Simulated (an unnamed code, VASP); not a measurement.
WS2: VASP beside the unnamed code

Contents of INCAR:

```
PREC     = Accurate       # precision mode
ENCUT    = 600            # plane-wave cutoff, eV
EDIFF    = 1E-6           # SCF threshold, eV
ISMEAR   = 0              # smearing method
SIGMA    = 0.02           # smearing width, eV
LREAL    = False          # projectors in reciprocal space
LASPH    = True           # aspherical terms in the spheres
NELM     = 100            # most SCF steps
ALGO     = Fast           # electronic algorithm
ISIF     = 3              # what is computed and relaxed
LWAVE    = False          # write WAVECAR
LCHARG   = False          # write CHGCAR
GGA      = PE             # functional
IVDW     = 12             # dispersion correction
IBRION   = 2              # ionic algorithm
NSW      = 100            # ionic steps
EDIFFG   = -0.005         # ionic threshold
```

The input KPOINTS:

```
Automatic mesh
0
Gamma
  12 12 2
```

POSCAR

```
WS2
1.0
    3.1835163552      0.0000000000      0.0000000000
   -1.5917581776      2.7570060369      0.0000000000
    0.0000000000      0.0000000000     16.9505778900
W S
1 2
Direct
    0.3333333300      0.6666666700      0.0000000000
    0.6666666700      0.3333333300      0.9079994900
    0.6666666700      0.3333333300      0.0920005100
```

Input for the unnamed code:

```yaml
crystal:
  lattice:
    - [3.1835163552, 0.0, 0.0]
    - [-1.5917581776, 2.7570060369, 0.0]
    - [0.0, 0.0, 16.95057789]
  atoms:
    - { symbol: W, position: [0.33333333, 0.66666667, 0.0] }
    - { symbol: S, position: [0.66666667, 0.33333333, 0.90799949] }
    - { symbol: S, position: [0.66666667, 0.33333333, 0.09200051] }
basis:
  ecutwfc: 420
kpoints:
  mp_grid: { grid: [12, 12, 2] }
hamiltonian:
  xc: pbe
  dispersion: d3bj
scf:
  occupations: { method: gaussian, width: 0.02 }
output:
  forces: true
  stress: true
  eigenvalues: true
  write_density: true
  write_potential: true
  elf: true
  volumetric_format: npy
relax:
  adjacent_minimum: "off"
  f_tol: 0.005
  max_steps: 80
  cell: { stress_tol: 0.05 }
```

Alike in both runs: task relaxation of cell and atoms; functional PBE; dispersion D3(BJ); k mesh 12 × 12 × 2; occupations gaussian, width 0.02 eV; no spin polarisation.

|  | VASP | unnamed code |
| --- | --- | --- |
| version | VASP 6.6.1 | unnamed code |
| potentials or method | VASP PAW PBE potentials, release 64 (W_sv, S) | scalar-relativistic, plane waves, PAW |
| plane-wave cutoff (eV) | 600 | 420 |
| valence electrons in the cell | 26 | 26 |

The unnamed code gave:

```
gap on the k mesh at the Fermi level, each at its own relaxed structure (eV) : 1.92
relaxed volume (Å³/atom)                                                     : 48.82
relaxed cell length with the largest relative difference (Å)                 : 16.939
energy change over the relaxation (meV/atom)                                 : -2
```

Problem. Which values does VASP return?

Solution. gap on the k mesh at the Fermi level, each at its own relaxed structure (eV): 1.92; relaxed volume (Å³/atom): 49.17; relaxed cell length with the largest relative difference (Å): 17.057; energy change over the relaxation (meV/atom): -2.

The unnamed code warned: «xc_potential_rough_in_thin_density».

Caveats: spin-orbit coupling is left out, which moves the levels of the heavy elements. A hybrid or GW would open this gap; PBE tends to underestimate it.

Cost of the runs:

|  | VASP | unnamed code |
| --- | --- | --- |
| wall time | not given | 11 s |
| run on | 1 core | 4 threads |
| processor | Intel Xeon 6975P-C (Granite Rapids) | Intel Xeon 6975P-C (Granite Rapids) |
| launch command | `mpirun -np 1 vasp_std > vasp.out` | `dft run input.yaml --threads 4 --pin off --max-ram 8192MiB --backend cpu --events-out ev --progress --plain --runs-dir out` |

Each run was timed once on a shared host, so it is rough. The unnamed code's time covers its whole relaxation, of 4 steps. The unnamed code was a development build.
